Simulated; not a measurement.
**Calculated electric field gradients for SnO**

The cell is a COD entry, ions relaxed with PBE at fixed cell.

```cif
data_structure
_symmetry_space_group_name_H-M 'P 1'
_symmetry_Int_Tables_number 1
_cell_length_a 3.7986
_cell_length_b 3.7986
_cell_length_c 11.1200
_cell_angle_alpha 90.000
_cell_angle_beta 90.000
_cell_angle_gamma 97.685
_cell_volume 159.02
loop_
_atom_site_label
_atom_site_type_symbol
_atom_site_fract_x
_atom_site_fract_y
_atom_site_fract_z
_atom_site_occupancy
Sn1 Sn 0.00006 0.99994 0.98582 1
Sn2 Sn 0.99994 0.00006 0.48582 1
Sn3 Sn 0.49968 0.50032 0.27117 1
Sn4 Sn 0.50032 0.49968 0.77117 1
O5 O 0.99981 0.50000 0.37851 1
O6 O 0.00019 0.50000 0.87851 1
O7 O 0.50000 0.00019 0.37851 1
O8 O 0.50000 0.99981 0.87851 1
```

Atom numbers follow the list; atoms alike are taken as one site, whose name carries the number of the first.

All values are calculated (DFT, PBE, plane waves and PAW, scalar-relativistic, 420 eV cutoff, Γ-centred 12×12×5 k-points, Fermi–Dirac smearing 0.05 eV), not measured.

V_zz is the principal component of the electric field gradient with the largest magnitude, η = (V_xx − V_yy)/V_zz and C_Q = eQV_zz/h.

¹⁷O: I = 5/2, Q = -25.58 mb. Quadrupole moments are those of Pyykkö's year-2017 table.

| site | atoms (order as listed) | first shell | V_zz (10²¹ V/m²) | η | C_Q (MHz) |
| --- | --- | --- | --- | --- | --- |
| Sn | 1, 2, 3, 4 | 4 O at 2.24 Å | -18.44 | 0.31 | – |
| O | 5, 6, 7, 8 | 4 Sn at 2.24 Å | -5.04 | 0.42 | 3.12 |

At Sn V_zz points towards the open side of its shell (within 1°).

Sn has no stable isotope with a ground-state quadrupole moment in the table, so no C_Q is given.

At this cell the PBE pressure is 2.1 GPa (principal stresses up to 13 GPa in size), so it isn't the equilibrium cell of PBE. The entry's cell may itself be off. Without spin–orbit coupling (the program notes it for Sn) the gradients can shift by some per cent, and by up to a factor of two, as the program warns. The database positions were far from equilibrium, so the relaxed structure may not be the compound's real one.

The relaxation (6 steps) took 4.4 min of wall time (4.4 min of CPU time) and 1.1 GiB at its peak, on 1 thread of Intel Xeon 6975P-C (Granite Rapids) (x86_64; 16 cores open to the job, memory cap 3.0 GiB, no GPU), a shared host with a load of 0.5 a core.
